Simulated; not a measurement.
Input of a run:

The input input.yaml:

```yaml
crystal:
  lattice: { a: 3.053, b: 3.053, c: 3.389, alpha: 90.0, beta: 90.0, gamma: 90.0 }
  space_group: 123
  reduce_to_primitive: true
  atoms:
    - { symbol: Ta, wyckoff: "1d", position: [0.5, 0.5, 0.5] }
    - { symbol: Ru, wyckoff: "1a", position: [0.0, 0.0, 0.0] }
hamiltonian:
  xc: { exchange: pbe, correlation: pbe, exx: { coeff: 0.25, omega: 0.3 } }
  pseudopotentials: { kind: paw_fr }
magnetization:
  noncollinear: true
  spin_orbit: true
kpoints:
  mp_grid: { grid: [6, 6, 6] }
scf:
  occupations: { method: gaussian, width: 0.025 }
output:
  forces: true
  stress: true
  eigenvalues: true
```

Potentials or basis: built-in PAW.

Command:

```sh
$ dft run input.yaml --threads 1 --pin off --max-ram 2560MiB --backend cpu --events-out ev --progress --plain --runs-dir out
```

(1) What does it give for the band gap on the k mesh?

(2) Estimate the pressure.

Results:

(1) none (metal or under the smearing width).

(2) -3.4 GPa.

Caveat: the PAW data sets come from PBE, with cores solved anew for the run's functional, which leaves a small shift of forces and pressure; the thresholds are loose for stress.

Run time: the HSE03 single point with spin-orbit coupling behind this (2 atoms in its input) took 8.6 min (wall time) on one thread of Intel Xeon Platinum 8259CL (Skylake/Cascade Lake). The host was shared, and the program was a development build.
